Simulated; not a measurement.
**SrH3Pd: what changed settings do**

The reference input for the program (plane-wave DFT with PAW):

```yaml
crystal:
  lattice:
    - [3.82819304, 0.0, 0.0]
    - [0.0, 3.82819304, 0.0]
    - [0.0, 0.0, 3.82819304]
  atoms:
    - { symbol: Sr, position: [0.5, 0.5, 0.5] }
    - { symbol: H, position: [0.5, 0.0, 0.0] }
    - { symbol: H, position: [0.0, 0.5, 0.0] }
    - { symbol: H, position: [0.0, 0.0, 0.5] }
    - { symbol: Pd, position: [0.0, 0.0, 0.0] }
basis:
  ecutwfc: 420
kpoints:
  mp_grid: { grid: [4, 4, 4] }
hamiltonian:
  xc: pbe
scf:
  occupations: { method: gaussian, width: 0.1 }
output:
  forces: true
  stress: true
  eigenvalues: true
```

Command:

```bash
dft run input.yaml --threads 1 --pin off --max-ram 1331MiB --backend cpu --events-out ev --progress --plain --runs-dir out
```

The run converges in 7 SCF iterations on 10 irreducible k-points: pressure 2.04 GPa, no gap.

Settings here are deliberately varied, not converged. Each trial's input is given as a difference from the reference's; energies are extrapolated to zero smearing where there is one, and pressure is positive in compression. Charged cells sit in a uniform background, and their pressures hang on that convention.

Trial 1:

```diff
 basis:
-  ecutwfc: 420
+  ecutwfc: 40
+  ecutrho_ratio: 2
 scf:
-  occupations: { method: gaussian, width: 0.1 }
+  occupations: { method: cold, width: 0.39 }
+  mixing: { beta: 0.32, ndim: 3 }
+  initial_density: { chi_scale: 0, normalization: atom }
+  max_iter: 54
```

The run converges in 10 SCF iterations on 10 irreducible k-points: energy 228 eV per atom above the reference, pressure -2096 GPa (unreliable at so low a cutoff), no gap. It warns that the cutoff lies under the recommended one, 420 eV for these potentials.

Trial 2:

```diff
 kpoints:
-  mp_grid: { grid: [4, 4, 4] }
+  mp_grid: { grid: [2, 2, 2] }
 hamiltonian:
-  xc: pbe
+  xc: revpbe
+  hubbard: { sites: [{ species: Pd, l: d, u: 5.7, j: 1.1 }] }
 scf:
+  n_extra_bands: 1
+  max_iter: 30
+  convergence: { dr2_threshold: "1e-8 eV" }
```

The run converges in 10 SCF iterations on 4 irreducible k-points: pressure 1.34 GPa, no gap. It warns that the count of filled bands differs between k-points; that the SCF threshold is loose for the stress. Under a U the state reached may not be the lowest.

Trial 3:

```diff
 basis:
-  ecutwfc: 420
+  ecutwfc: "46 Ry"
+  xc_grid: 1
```

The run converges in 7 SCF iterations on 10 irreducible k-points: energy 1.88 meV per atom below the reference, pressure 2.03 GPa, no gap.

Trial 4:

```diff
 kpoints:
-  mp_grid: { grid: [4, 4, 4] }
+  mp_grid: { grid: [3, 3, 3] }
 hamiltonian:
-  xc: pbe
+  xc: rpbe
 scf:
-  occupations: { method: gaussian, width: 0.1 }
+  occupations: { method: cold, width: 0.18 }
```

The run converges in 7 SCF iterations on 4 irreducible k-points: pressure 4.37 GPa, no gap.

Trial 5 (volume scaled):

```diff
 crystal:
   lattice:
-    - [3.82819304, 0.0, 0.0]
-    - [0.0, 3.82819304, 0.0]
-    - [0.0, 0.0, 3.82819304]
+    - [4.0223497057, 0.0, 0.0]
+    - [0.0, 4.0223497057, 0.0]
+    - [0.0, 0.0, 4.0223497057]
+total_charge: 0.1
 basis:
-  ecutwfc: 420
+  ecutwfc: "21 Ha"
 kpoints:
-  mp_grid: { grid: [4, 4, 4] }
+  mp_grid: { kspacing: 1.2 }
 scf:
-  occupations: { method: gaussian, width: 0.1 }
+  occupations: { method: cold, width: 0.072 }
+  eigensolver: { kind: davidson, full_accuracy: true }
+  max_iter: 80
+  convergence: { dr2_threshold: "1e-6 eV" }
```

The run converges in 6 SCF iterations on 4 irreducible k-points: pressure -9.49 GPa (with the neutralising background of the charged cell), no gap. It warns that the SCF threshold is loose for the forces; that the SCF threshold is loose for the stress.

Trial 6:

```diff
 crystal:
   atoms:
-    - { symbol: Pd, position: [0.0, 0.0, 0.0] }
+    - { symbol: Pd, position: [0.0, 0.0, 0.0], spin: 2.0 }
 basis:
-  ecutwfc: 420
+  ecutwfc: 470
 scf:
-  occupations: { method: gaussian, width: 0.1 }
+  occupations: { method: methfessel_paxton, width: 0.046 }
+  lower_state_search: "off"
 output:
+  populations: true
+magnetization:
+  spin_polarized: true
```

The run converges in 15 SCF iterations on 10 irreducible k-points: energy 0.47 meV per atom below the reference, pressure 2.05 GPa, no gap, cell moment 0.12 μB. It warns that the starting moments were lost; that the state wasn't tested for a lower one.

Trial 7:

```diff
 basis:
-  ecutwfc: 420
+  ecutwfc: "18 Ha"
 scf:
+  n_extra_bands: 0
+  max_iter: 78
```

The program refuses the input:

```text
Error: inconsistent input (scf.n_extra_bands, scf.occupations.method): n_bands = 16 leaves no empty band above the 16 bands per channel that the deck's 31 electrons occupy, and the occupations search for the Fermi level (a smearing at a finite width, or tetrahedra): a level found among occupied bands alone can fill a metal as an insulator …
```

Next try, with these keys changed back:

```diff
 scf:
-  n_extra_bands: 0
```

The run converges in 7 SCF iterations on 10 irreducible k-points: energy 1.41 meV per atom below the reference, pressure 2.04 GPa, no gap.

Trial 8:

```diff
 scf:
-  occupations: { method: gaussian, width: 0.1 }
+  occupations: { method: fixed, width: 0.1 }
+  max_iter: 76
```

The program refuses the input:

```text
Error: inconsistent input (scf.occupations.method, magnetization): a σ = 0 step fill (method: fixed, or a smearing width below the step floor) cannot realise an odd electron count (31) without a locked total moment — the per-k integer fill puts the same N_el/2 bands in each spin channel …
```

Trial 9 (volume scaled):

```diff
 crystal:
   lattice:
-    - [3.82819304, 0.0, 0.0]
-    - [0.0, 3.82819304, 0.0]
-    - [0.0, 0.0, 3.82819304]
+    - [4.1780626388, 0.0, 0.0]
+    - [0.0, 4.1780626388, 0.0]
+    - [0.0, 0.0, 4.1780626388]
 basis:
-  ecutwfc: 420
+  ecutwfc: "34 Ry"
 kpoints:
+  band_path: { path: [[0, 0, 0], [0.5, 0, 0], [0.5, 0.5, 0.5]], npoints: 8 }
 hamiltonian:
-  xc: pbe
+  xc: pbesol
+  dispersion: d4
 scf:
-  occupations: { method: gaussian, width: 0.1 }
+  occupations: { method: cold, width: 0.051 }
+  convergence: { dr2_threshold: "1e-2 eV" }
```

The run converges in 3 SCF iterations on 10 irreducible k-points: pressure -10.72 GPa, no gap. It warns that the SCF threshold is loose for the forces; that the SCF threshold is loose for the stress.

Trial 10 (atoms moved):

```diff
 crystal:
   atoms:
-    - { symbol: Sr, position: [0.5, 0.5, 0.5] }
-    - { symbol: H, position: [0.5, 0.0, 0.0] }
-    - { symbol: H, position: [0.0, 0.5, 0.0] }
-    - { symbol: H, position: [0.0, 0.0, 0.5] }
-    - { symbol: Pd, position: [0.0, 0.0, 0.0] }
+    - { symbol: Sr, position: [0.4374246809, 0.4460233108, 0.5758497966] }
+    - { symbol: H, position: [0.4605916751, 0.0245857985, 0.021221308] }
+    - { symbol: H, position: [-0.0074191348, 0.5421514174, -0.0620835575] }
+    - { symbol: H, position: [-0.0233358005, -0.0356544161, 0.4776813443] }
+    - { symbol: Pd, position: [0.0185995613, -0.0415547347, 0.0343716854] }
-basis:
-  ecutwfc: 420
+basis: {}
 kpoints:
-  mp_grid: { grid: [4, 4, 4] }
+  mp_grid: { grid: [1, 5, 4] }
 hamiltonian:
+  pseudopotentials: { kind: nc }
```

The run converges in 11 SCF iterations on 11 irreducible k-points: at 1116 eV, the cutoff that these potentials take when none is typed, pressure 12.87 GPa, largest force 1.261 eV/Å, no gap.

Timing: 10 of the runs behind this (inputs of 5 atoms) needed 2.2 to 15 s of wall time each (median 4.4 s), on one thread (processor not recorded). Of these: RPBE single point, 2.2 s; PBE single point (7 runs), 2.3 to 15 s each; revPBE+U single point, 4.8 s. Each time covers all that its run computed. The program was a development build.
